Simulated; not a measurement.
A crystal relaxed with r2SCAN has space group Pmm2 (No. 25) and a = 4.417 Å, b = 8.833 Å, c = 6.222 Å.

```csv
atom,site,x,y,z
Cd,2g,0.0000,0.2383,0.0090
Cd,1c,0.5000,0.0000,0.5089
Cd,1d,0.5000,0.5000,0.4724
Xx,1b,0.0000,0.5000,0.7506
Se,2h,0.5000,0.2418,0.2503
Se,1a,0.0000,0.0000,0.7494
```

With r2SCAN the gap is 0.85 eV and direct, at Γ. PBE gives a direct gap of 0.38 eV at Γ. Meshes: r2SCAN 6×4×4, PBE 6×4×4.

**Question.** Which element is Xx?
A. Te
B. O
C. S

**Answer.** A. Xx is Te: an 8-atom cell of Cd4TeSe3 (Pmm2) from a materials database. Cd is surrounded by 3 Se at 2.65–2.67 Å and 1 Te at 2.82 Å; Cd is surrounded by 4 Se at 2.67 Å; Cd is surrounded by 2 Se at 2.67 Å and 2 Te at 2.81 Å; Te is surrounded by 4 Cd at 2.81–2.82 Å; Se is surrounded by 4 Cd at 2.67 Å; Se is surrounded by 4 Cd at 2.65–2.67 Å.

Spin-unpolarised throughout; all numbers are computed.

Spin-orbit coupling is left out, which matters wherever the heavy atoms make up the band edges.

Wall time of the runs with 8 atoms in the input: r2SCAN single point, 26 s; PBE band structure, 28 s; PBE relaxation, 48 s; r2SCAN relaxation, 70 s. They ran on 4 threads of Intel Xeon 6975P-C (Granite Rapids). Each time covers all that its run computed. The hosts were shared, and the program was a development build.
